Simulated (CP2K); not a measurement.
# AlAs (F-43m) in CP2K: further runs

The runs below take AlAs through band structure, with PBEsol, r2SCAN, TB-mBJ.

Program: CP2K 2026.2. These are calculated values, not measurements. Logs are shortened: lines on timing, memory, paths and dates and some standing lists are left out, and cuts for length are marked.

## 1. The crystal as given

The structure is cubic, space group F-43m (No. 216). The conventional cell has a = 5.661 Å, b = 5.661 Å, c = 5.661 Å, α = 90.00°, β = 90.00°, γ = 90.00°. Around As (site symmetry -43m) lie 4 Al at 2.45 Å. Al (site symmetry -43m) has 4 As at 2.45 Å as nearest neighbours.

## 2. Band structure, PBEsol

alas_bands.inp

```
&GLOBAL
  PROJECT alas_bands
  RUN_TYPE ENERGY_FORCE
  PRINT_LEVEL LOW
&END GLOBAL
&FORCE_EVAL
  METHOD QS
  STRESS_TENSOR ANALYTICAL
  &DFT
    BASIS_SET_FILE_NAME BASIS_MOLOPT_UZH
    POTENTIAL_FILE_NAME POTENTIAL_UZH
    &MGRID
      CUTOFF 450
      REL_CUTOFF 60
      NGRIDS 4
    &END MGRID
    &QS
      METHOD GPW
      EPS_DEFAULT 1.0E-9
    &END QS
    &KPOINTS
      SCHEME MONKHORST-PACK 8 8 8
      GAMMA_CENTERED T
      SYMMETRY T
      SYMMETRY_BACKEND SPGLIB
    &END KPOINTS
    &SCF
      SCF_GUESS ATOMIC
      EPS_SCF 1.0E-6
      MAX_SCF 100
      ADDED_MOS 10
      CHOLESKY OFF
      EPS_EIGVAL 1.0E-7
      &DIAGONALIZATION ON
        ALGORITHM STANDARD
      &END DIAGONALIZATION
      &MIXING ON
        METHOD BROYDEN_MIXING
        ALPHA 0.4
        BETA 1.5
        NBUFFER 8
      &END MIXING
      &SMEAR ON
        METHOD FERMI_DIRAC
        ELECTRONIC_TEMPERATURE 580.23
      &END SMEAR
    &END SCF
    &XC
      &XC_FUNCTIONAL
        &GGA_X_PBE_SOL
        &END GGA_X_PBE_SOL
        &GGA_C_PBE_SOL
        &END GGA_C_PBE_SOL
      &END XC_FUNCTIONAL
    &END XC
    &PRINT
      &KPOINTS ON
      &END KPOINTS
      &MULLIKEN ON
      &END MULLIKEN
      &MO ON
        ENERGIES T
        OCCUPATION_NUMBERS T
        &EACH
          QS_SCF 0
        &END EACH
        ADD_LAST NUMERIC
      &END MO
      &BAND_STRUCTURE
        FILE_NAME bands.bs
        ADDED_MOS 4
        &KPOINT_SET
          UNITS B_VECTOR
          NPOINTS 6
          SPECIAL_POINT GAMMA 0.00000000 0.00000000 0.00000000
          SPECIAL_POINT X 0.50000000 0.00000000 0.50000000
          SPECIAL_POINT W 0.50000000 0.25000000 0.75000000
          SPECIAL_POINT K 0.37500000 0.37500000 0.75000000
          SPECIAL_POINT GAMMA 0.00000000 0.00000000 0.00000000
          SPECIAL_POINT L 0.50000000 0.50000000 0.50000000
          SPECIAL_POINT U 0.62500000 0.25000000 0.62500000
          SPECIAL_POINT W 0.50000000 0.25000000 0.75000000
          SPECIAL_POINT L 0.50000000 0.50000000 0.50000000
          SPECIAL_POINT K 0.37500000 0.37500000 0.75000000
        &END KPOINT_SET
        &KPOINT_SET
          UNITS B_VECTOR
          NPOINTS 6
          SPECIAL_POINT U 0.62500000 0.25000000 0.62500000
          SPECIAL_POINT X 0.50000000 0.00000000 0.50000000
        &END KPOINT_SET
      &END BAND_STRUCTURE
    &END PRINT
  &END DFT
  &SUBSYS
    &CELL
      A 4.0027900669 0.0000000000 0.0000000000
      B 2.0013950335 3.4665178840 0.0000000000
      C 2.0013950335 1.1555059613 3.2682644038
      PERIODIC XYZ
    &END CELL
    &COORD
      As  6.0041851004 3.4665178840 2.4511983028
      Al  0.0000000000 0.0000000000 0.0000000000
    &END COORD
    &KIND As
      BASIS_SET TZVP-MOLOPT-PBE-GTH-q5
      POTENTIAL GTH-PBE-q5
    &END KIND
    &KIND Al
      BASIS_SET TZVP-MOLOPT-PBE-GTH-q3
      POTENTIAL GTH-PBE-q3
    &END KIND
    &PRINT
      &ATOMIC_COORDINATES ON
      &END ATOMIC_COORDINATES
      &CELL ON
      &END CELL
    &END PRINT
  &END SUBSYS
  &PRINT
    &FORCES ON
    &END FORCES
    &STRESS_TENSOR ON
    &END STRESS_TENSOR
  &END PRINT
&END FORCE_EVAL
```

Potentials or basis: POTENTIAL_UZH As GTH-PBE-q5, Al GTH-PBE-q3; TZVP-MOLOPT-PBE-GTH basis.

Started as:

```
OMP_NUM_THREADS=2 cp2k.psmp -i alas_bands.inp -o alas_bands.out
```

alas_bands.out:

```text

 CP2K| version string:                                       CP2K version 2026.2
 CP2K| Input file name                                            alas_bands.inp

 GLOBAL| Force Environment number                                              1
 GLOBAL| Basis set file name                                    BASIS_MOLOPT_UZH
 GLOBAL| Potential file name                                       POTENTIAL_UZH
 GLOBAL| MM Potential file name                                     MM_POTENTIAL
 GLOBAL| Coordinate file name                                      __STD_INPUT__
 GLOBAL| Method name                                                        CP2K
 GLOBAL| Project name                                                 alas_bands
 GLOBAL| Run type                                                   ENERGY_FORCE
 GLOBAL| FFT library                                                       FFTW3
[... 6 lines left out ...]
 GLOBAL| Total number of message passing processes                             1
 GLOBAL| Number of threads for this process                                    2
 GLOBAL| CPU model name                          Intel(R) Xeon(R) Platinum 8488C

 CELL| Volume [angstrom^3]:                                            45.349598
 CELL| Vector a [angstrom]:       4.003     0.000     0.000   |a| =     4.002790
 CELL| Vector b [angstrom]:       2.001     3.467     0.000   |b| =     4.002790
 CELL| Vector c [angstrom]:       2.001     1.156     3.268   |c| =     4.002790
 CELL| Angle (b,c), alpha [degree]:                                    60.000000
 CELL| Angle (a,c), beta  [degree]:                                    60.000000
 CELL| Angle (a,b), gamma [degree]:                                    60.000000
 CELL| Numerically orthorhombic:                                              NO
 CELL| Periodicity                                                           XYZ

 CELL_REF| Volume [angstrom^3]:                                        45.349598
 CELL_REF| Vector a [angstrom     4.003     0.000     0.000   |a| =     4.002790
 CELL_REF| Vector b [angstrom     2.001     3.467     0.000   |b| =     4.002790
 CELL_REF| Vector c [angstrom     2.001     1.156     3.268   |c| =     4.002790
 CELL_REF| Angle (b,c), alpha [degree]:                                60.000000
 CELL_REF| Angle (a,c), beta  [degree]:                                60.000000
[... 12 lines left out ...]
 TOTAL NUMBERS AND MAXIMUM NUMBERS

  Total number of            - Atomic kinds:                                   2
                             - Atoms:                                          2
                             - Shell sets:                                     2
                             - Shells:                                        14
                             - Primitive Cartesian functions:                  8
                             - Cartesian basis functions:                     36
                             - Spherical basis functions:                     34

[... 131 lines left out ...]
 MO|      5               0.221223               6.019779               0.000000
 MO|      6               0.318402               8.664154               0.000000
 MO|      7               0.318403               8.664177               0.000000
 MO|      8               0.449997              12.245046               0.000000
 MO|      9               0.538429              14.651386               0.000000
 MO|     10               0.538429              14.651391               0.000000
 MO|     11               0.603141              16.412302               0.000000
 MO|     12               0.713878              19.425595               0.000000
 MO|     13               0.726665              19.773550               0.000000
[... 258 lines left out ...]
 MO|      4               0.090232               2.455345               2.000000
 MO|      5               0.274442               7.467948               0.000000
 MO|      6               0.305335               8.308596               0.000000
 MO|      7               0.357659               9.732405               0.000000
 MO|      8               0.397652              10.820651               0.000000
 MO|      9               0.511910              13.929783               0.000000
 MO|     10               0.559004              15.211278               0.000000
 MO|     11               0.659019              17.932828               0.000000
 MO|     12               0.697133              18.969942               0.000000
 MO|     13               0.760344              20.690015               0.000000
 MO|     14               0.783800              21.328280               0.000000
 MO| Sum:                                                               8.000000
 MO| E(Fermi):            0.164925 a.u.          4.487844 eV
 MO| Band gap:            0.184210 a.u.          5.012603 eV

 [... the levels of further k-points ...]

 !-----------------------------------------------------------------------------!
                     Mulliken Population Analysis

 #  Atom  Element  Kind  Atomic population                           Net charge
       1     As       1          5.451960                             -0.451960
       2     Al       2          2.548040                              0.451960
 # Total charge                              8.000000                 -0.000000

 !-----------------------------------------------------------------------------!

 KPOINTS| Band Structure Calculation
 KPOINTS| Number of k-point sets                                               2
 KPOINTS| Number of added MOs/bands                                            4
 KPOINTS| Number of k-points in set    1                                      55
 KPOINTS| In units of b-vector [2pi/Bohr]
 KPOINTS| Special point     1       GAMMA     0.000000     0.000000     0.000000
 KPOINTS| Special point     2           X     0.500000     0.000000     0.500000
 KPOINTS| Special point     3           W     0.500000     0.250000     0.750000
 KPOINTS| Special point     4           K     0.375000     0.375000     0.750000
 KPOINTS| Special point     5       GAMMA     0.000000     0.000000     0.000000
 KPOINTS| Special point     6           L     0.500000     0.500000     0.500000
 KPOINTS| Special point     7           U     0.625000     0.250000     0.625000
 KPOINTS| Special point     8           W     0.500000     0.250000     0.750000
 KPOINTS| Special point     9           L     0.500000     0.500000     0.500000
 KPOINTS| Special point    10           K     0.375000     0.375000     0.750000
 KPOINTS| Number of k-points in set    2                                       7
 KPOINTS| In units of b-vector [2pi/Bohr]
 KPOINTS| Special point     1           U     0.625000     0.250000     0.625000
 KPOINTS| Special point     2           X     0.500000     0.000000     0.500000

 ENERGY| Total FORCE_EVAL ( QS ) energy [hartree]             -8.398878383270246

 FORCES| Atomic forces [hartree/bohr]
 FORCES|   Atom     x               y               z               |f|
 FORCES|      1 -5.46572066E-09 -2.05181605E-08 -3.45264230E-08   4.05332320E-08
 FORCES|      2  5.50176196E-09  2.05456296E-08  3.45064244E-08   4.05349924E-08
 FORCES| Sum     3.60413008E-11  2.74690833E-11 -1.99985953E-11
 FORCES| Total atomic force                                       4.95325117E-11

 STRESS| Analytical stress tensor [bar]
 STRESS|                        x                   y                   z
 STRESS|      x        2.43835515641E+04   7.62858269508E-03  -1.15364794892E-02
 STRESS|      y        7.62858269508E-03   2.43835425388E+04   1.03570303693E-01
 STRESS|      z       -1.15364794892E-02   1.03570303693E-01   2.43830034072E+04
 STRESS| 1/3 Trace                                             2.43833658367E+04
 STRESS| Determinant                                           1.44970943004E+13

 STRESS| Eigenvectors and eigenvalues of the analytical stress tensor [bar]
 STRESS|                        1                   2                   3
 STRESS| Eigenvalues   2.43829839096E+04   2.43835494780E+04   2.43835641225E+04
 STRESS|      x           0.022429567531     -0.915247433260      0.402267386712
 STRESS|      y          -0.182544488849      0.391855149925      0.901735577133
 STRESS|      z           0.982941719580      0.093657233510      0.158284233327
```

Wall time 16 s (2 threads of Intel Xeon Platinum 8488C (Sapphire Rapids), shared host); peak memory 0.32 GiB.

What came out:

* Free energy: -228.5451 eV
* Pressure: 2.4 GPa
* Band gap on the k mesh: 1.29 eV, indirect (least direct gap 1.98 eV)
* Band gap along the path: 1.29 eV, indirect (least direct gap 1.98 eV)
* Mulliken charges: As -0.45; Al +0.45 e

Levels at the corners of the path, in eV from the valence-band top:
```csv
point,band 1,band 2,band 3,band 4,band 5,band 6,band 7,band 8,band 9
Γ,-11.89,0.00,0.00,0.00,1.98,4.27,4.27,4.27,9.60
X,-9.90,-5.48,-2.20,-2.20,1.29,2.18,10.48,10.48,12.02
W,-9.87,-5.13,-3.24,-2.89,4.31,5.65,5.74,6.04,10.77
K,-9.93,-5.22,-3.49,-1.82,2.12,5.00,8.31,8.47,8.83
Γ,-11.89,0.00,0.00,0.00,1.98,4.27,4.27,4.27,9.60
L,-10.46,-5.65,-0.83,-0.83,2.05,4.71,4.71,9.38,12.52
U,-9.93,-5.22,-3.49,-1.82,2.12,5.00,8.31,8.47,8.83
W,-9.87,-5.13,-3.24,-2.89,4.31,5.65,5.74,6.04,10.77
L,-10.46,-5.65,-0.83,-0.83,2.05,4.71,4.71,9.38,12.52
K,-9.93,-5.22,-3.49,-1.82,2.12,5.00,8.31,8.47,8.83
U,-9.93,-5.22,-3.49,-1.82,2.12,5.00,8.31,8.47,8.83
X,-9.90,-5.48,-2.20,-2.20,1.29,2.18,10.48,10.48,12.02
```

Caveat: Mulliken charges move with the basis; the potentials were made for another functional, which shifts forces and pressure; the basis of atomic orbitals isn't converged, which shifts pressures, moduli and gaps. Expect the measured gap to be larger: semilocal functionals such as PBEsol lack the derivative discontinuity.

(Part 1 of 2 ends here.)
